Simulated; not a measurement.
## Mechanical response of LiPt (P-6m2)

```
CELL_PARAMETERS angstrom
2.71747 0.00000 0.00000
-1.35874 2.35340 0.00000
0.00000 0.00000 4.21241
ATOMIC_POSITIONS crystal
Li 0.00000 0.00000 0.50000
Pt 0.66667 0.33333 0.00000
```

The conventional cell has a = 2.717 Å, b = 2.717 Å, c = 4.212 Å, α = 90.00°, β = 90.00°, γ = 120.00°. Around Li (atom 1) lie 6 Pt at 2.63 Å and 6 Li at 2.72 Å. Pt (atom 2) has 6 Li at 2.63 Å and 6 Pt at 2.72 Å as nearest neighbours.

Level of theory, where no other is named: PBEsol, PAW on the program's default frozen-core files (fitted under PBE), scalar-relativistic. k mesh 20×20×12, Fermi-Dirac smearing of 0.050 eV, cutoff 420 eV. The cell was relaxed by PAW under this functional.

The cell is hexagonal and carries a residual pressure of 0.00 GPa at this level. Each strain component that symmetry leaves independent is applied at ±0.008 and ±0.016, the ions relax wherever a strain frees them, and the stress (tension positive, GPa) is read. Shears are engineering strains, γ = 2ε.

```json
{"strain": "xx", "size": "-0.016", "σxx": "-5.4680", "σyy": "-2.1510", "σzz": "-0.7461", "σyz": "0.0000", "σxz": "0.0000", "σxy": "0.0000"}
{"strain": "xx", "size": "-0.008", "σxx": "-2.6023", "σyy": "-1.0501", "σzz": "-0.3682", "σyz": "0.0000", "σxz": "0.0000", "σxy": "0.0000"}
{"strain": "xx", "size": "+0.008", "σxx": "2.3390", "σyy": "0.9939", "σzz": "0.4143", "σyz": "0.0000", "σxz": "0.0000", "σxy": "0.0000"}
{"strain": "xx", "size": "+0.016", "σxx": "4.4550", "σyy": "1.9541", "σzz": "0.8088", "σyz": "0.0000", "σxz": "0.0000", "σxy": "0.0000"}
{"strain": "zz", "size": "-0.016", "σxx": "-0.8646", "σyy": "-0.8646", "σzz": "-2.7238", "σyz": "0.0000", "σxz": "0.0000", "σxy": "0.0000"}
{"strain": "zz", "size": "-0.008", "σxx": "-0.4181", "σyy": "-0.4181", "σzz": "-1.3313", "σyz": "0.0000", "σxz": "0.0000", "σxy": "0.0000"}
{"strain": "zz", "size": "+0.008", "σxx": "0.3655", "σyy": "0.3655", "σzz": "1.3431", "σyz": "0.0000", "σxz": "0.0000", "σxy": "0.0000"}
{"strain": "zz", "size": "+0.016", "σxx": "0.6944", "σyy": "0.6944", "σzz": "2.6390", "σyz": "0.0000", "σxz": "0.0000", "σxy": "0.0000"}
{"strain": "yz", "size": "-0.016", "σxx": "-0.0180", "σyy": "0.0137", "σzz": "-0.0138", "σyz": "-0.4401", "σxz": "0.0000", "σxy": "0.0000"}
{"strain": "yz", "size": "-0.008", "σxx": "-0.0069", "σyy": "0.0012", "σzz": "0.0099", "σyz": "-0.2204", "σxz": "0.0000", "σxy": "0.0000"}
{"strain": "yz", "size": "+0.008", "σxx": "-0.0068", "σyy": "0.0011", "σzz": "0.0099", "σyz": "0.2204", "σxz": "0.0000", "σxy": "0.0000"}
{"strain": "yz", "size": "+0.016", "σxx": "-0.0180", "σyy": "0.0137", "σzz": "-0.0138", "σyz": "0.4401", "σxz": "0.0000", "σxy": "0.0000"}
```

The slope is [8(σ(+δ) − σ(−δ)) − (σ(+2δ) − σ(−2δ))]/(12δ), and the program imposes the crystal's symmetry on the matrix.

Problem. What are the independent elastic constants?

Solution. C11 = 308.4, C12 = 127.6, C13 = 49.0, C33 = 167.0, C44 = 27.6 GPa.

Problem. Is the crystal stable against homogeneous strain?

Solution. The least eigenvalue of the 6×6 matrix is 27.6 GPa, so yes.

Problem. What moduli does a random aggregate of grains have?

Solution. Voigt and Reuss bounds: B from 118.5 to 137.2 and G from 46.8 to 66.3 GPa; their means are B = 127.9 and G = 56.6 GPa. Then E = 9BG/(3B + G) = 147.9 GPa, ν = (3B − 2G)/(6B + 2G) = 0.307 and B/G = 2.26, on the ductile side of Pugh's 1.75 (a rule of thumb).

Problem. With the density of 12.452 g/cm³, how fast does sound travel, and what Debye temperature follows?

Solution. 

```csv
direction,slow (m/s),middle (m/s),fast (m/s)
x,1488,2695,4977
y,1488,2695,4977
z,1488,1488,3662
```

The mean of v⁻³ over directions and branches gives v_m = 2276 m/s and θ_D = (ħ/k_B) v_m (6π²n)^(1/3) = 285 K, n being atoms per volume. Young's modulus spans 88 to 250 GPa over directions, and the universal anisotropy index is 2.24.

Problem. How do the constants change if the ions are clamped to the homogeneous strain?

Solution. Clamped values, with the change against relaxed ions: C11 = 323.9 (+15.5), C12 = 112.1 (-15.5), C13 = 49.0 (+0.0), C33 = 167.0 (-0.0), C44 = 27.6 (-0.0) GPa.

Limits of these numbers: frozen-core PAW files fitted under PBE, their cores solved anew for the functional of the run; responses of metals move with mesh and smearing; no spin-orbit coupling on heavy atoms.

Run times: of two timed runs behind this (PBEsol elastic-constant; inputs of 2 atoms), the shorter took 2.4 min of wall time and the longer 9.1 min, on one thread of Intel Xeon Gold 6455B (Sapphire Rapids). Launch command: `dft run input.yaml --threads 1 --pin off --max-ram 2560MiB --backend cpu --events-out ev --progress --plain --runs-dir out`. The hosts were shared, and the program was a development build.
